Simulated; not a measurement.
## Exchange in FeAgO2 by functional

```yaml
crystal:
  lattice:
    - [3.03910, 1.75463, 12.39333]
    - [-1.51955, 0.87731, 6.19667]
    - [0.00000, -1.75463, 6.19667]
  atoms:
    - { symbol: Fe, position: [0.25000, 0.50000, 0.50000] }
    - { symbol: Ag, position: [0.00000, 0.00000, 0.00000] }
    - { symbol: O, position: [0.05560, 0.11120, 0.11120] }
    - { symbol: O, position: [0.44440, 0.88880, 0.88880] }
    - { symbol: Fe, position: [0.75000, 0.50000, 0.50000] }
    - { symbol: Ag, position: [0.50000, 0.00000, 0.00000] }
    - { symbol: O, position: [0.55560, 0.11120, 0.11120] }
    - { symbol: O, position: [0.94440, 0.88880, 0.88880] }
```

The same starts (parallel, antiparallel patterns that fit this cell, and no moments) were run with plane-wave PAW DFT (atoms fixed, collinear spin, no spin-orbit coupling; 4×8×8 Γ-centred mesh, fermi-dirac occupations of width 0.050 eV) at these levels: PBE, 420 eV; PBE with U_eff = 4.0 eV on Fe d (all-electron-ortho-atomic projectors), 420 eV.

**Question.** Which order does each level favour, and how strongly?

**Answer.** The runs give, at zero smearing:

```tsv
level	lowest state	mean moment on Fe (μB)	parallel less best compensated antiparallel (meV per Fe)	gain over no moments (meV per Fe)
PBE	antiparallel, compensated	3.58	+140	519
PBE + U	antiparallel, compensated	3.90	+32	1932
```

Site moments are taken in small spheres that don't touch (radius about 0.4 of the atom's shortest bond), so those of the magnetic atoms read low. Both levels favour antiparallel moments: the difference runs from +32 to +140 meV per Fe. The moment grows from 3.58 μB under PBE to 3.90 μB under PBE + U.

The cell is that of a Crystallography Open Database entry, unchanged but doubled along one cell vector so that moments can oppose.

Caveats: only orders that fit this cell were tried, so the true order may need a larger cell or canted moments; atoms and cell are held at the entry's values; differences under about 5 meV per magnetic atom weren't tested against a denser mesh or another U, and are taken as unresolved; the U is a value in common use, not computed for this crystal; the state without moments isn't the paramagnet, so the last column is no ordering energy, and a U inflates it; the entry's cell stands up to +6 GPa off zero pressure at these levels; the nearest magnetic atoms form triangles, which frustrates antiparallel coupling, so the true order may be non-collinear or need another cell.
